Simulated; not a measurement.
## ScPd3 (Pm-3m)

Computed with DFT PBE, scalar-relativistic, plane waves, PAW.

Settings: cutoff 420 eV, Γ-centred mesh 10×10×10 on the computed 4-atom cell, Gaussian smearing of 0.10 eV; no spin polarisation.

The structure is relaxed at this level of theory with its symmetry kept. Whether it is the stable form of this composition wasn't checked.

```yaml
crystal:
  lattice:
    - [4.00756, 0.00000, 0.00000]
    - [0.00000, 4.00756, 0.00000]
    - [0.00000, 0.00000, 4.00756]
  atoms:
    - { symbol: Sc, position: [0.00000, 0.00000, 0.00000] }
    - { symbol: Pd, position: [0.00000, 0.50000, 0.50000] }
    - { symbol: Pd, position: [0.50000, 0.00000, 0.50000] }
    - { symbol: Pd, position: [0.50000, 0.50000, 0.00000] }
```

| Property | Result |
| --- | --- |
| Space group | Pm-3m (No. 221) |
| Volume per atom | 108.6 bohr³ |
| Formation energy from the elements' standard states (uncorrected) | -0.847 eV/atom |
| Kohn–Sham band gap | none (metal) |
| Density of states at the Fermi level | 2.79 states/eV per cell |
| Löwdin character within 0.5 eV of the Fermi level | Pd 4d 63 %, Sc 3d 16 %, Sc 4s 9 %, unprojected 11 % |
| Bulk modulus | 145 GPa |
| Its pressure derivative | 4.9 |
| Bader charges (e) | Sc (1 in the cell) 1.59, Pd (3 in the cell) -0.53 |

Timing: 11 of the runs behind this took 4.8 to 42 s of wall time each (median 7.2 s), on one thread (processor not recorded). Of these: PBE single point (8 runs), 6.2 to 38 s each; PBE cell relaxation, 42 s. This isn't a like-for-like benchmark. The program was a development build.
